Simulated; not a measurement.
Method: DFT PBE, scalar-relativistic, plane waves, PAW. All cells share a 420 eV cutoff and Γ-centred k meshes spaced at most about 0.3 Å⁻¹ (about 0.25 or finer for metals, 2π included). No spin polarisation.

These are static total energies at zero pressure.

Two relaxed structures of ZrSe3:

A.

```
CELL_PARAMETERS angstrom
5.40405 0.00000 0.00000
0.00000 5.40405 0.00000
0.00000 0.00000 5.40405
ATOMIC_POSITIONS crystal
Zr 0.00000 0.00000 0.00000
Zr 0.50000 0.50000 0.50000
Se 0.00000 0.50000 0.25000
Se 0.00000 0.50000 0.75000
Se 0.25000 0.00000 0.50000
Se 0.75000 0.00000 0.50000
Se 0.50000 0.75000 0.00000
Se 0.50000 0.25000 0.00000
```

B.

```
CELL_PARAMETERS angstrom
5.23470 0.00000 0.00000
0.00000 5.23470 0.00000
0.00000 0.00000 5.23470
ATOMIC_POSITIONS crystal
Zr 0.00000 0.00000 0.00000
Se 0.50000 0.00000 0.00000
Se 0.00000 0.50000 0.00000
Se 0.00000 0.00000 0.50000
```

Problem. Which form is favoured at zero pressure, and by what margin per atom?

Solution. A is lower, by 158 meV/atom. A has space group Pm-3n (No. 223), 19.7 Å³/atom and no gap on its mesh; B has the ReO3 type, space group Pm-3m (No. 221), 35.9 Å³/atom and no gap. Counting Se atoms around Zr (those within 1.25 times the shortest such distance or 1.15 times the sum of covalent radii), A has Zr 12 and B has Zr 6. The denser one is the lower, and pressure would at first widen the difference. In A, around Zr lie 12 Se at 3.02 Å; Se is surrounded by 2 Se at 2.70 Å, 4 Zr at 3.02 Å and 8 Se at 3.31 Å. In B, Zr has 6 Se at 2.62 Å; Se has 2 Zr at 2.62 Å. Both come from invented guesses. The lowest form computed isn't among them: it has space group P2_1/m (No. 11), 26.5 Å³/atom, is reached from a cell as deposited in COD and lies 0.39 eV/atom below the best shown.

Cells relaxed within their symmetry can be saddle points. Some types were kept out of the candidates beforehand, so the set may lack a known form.
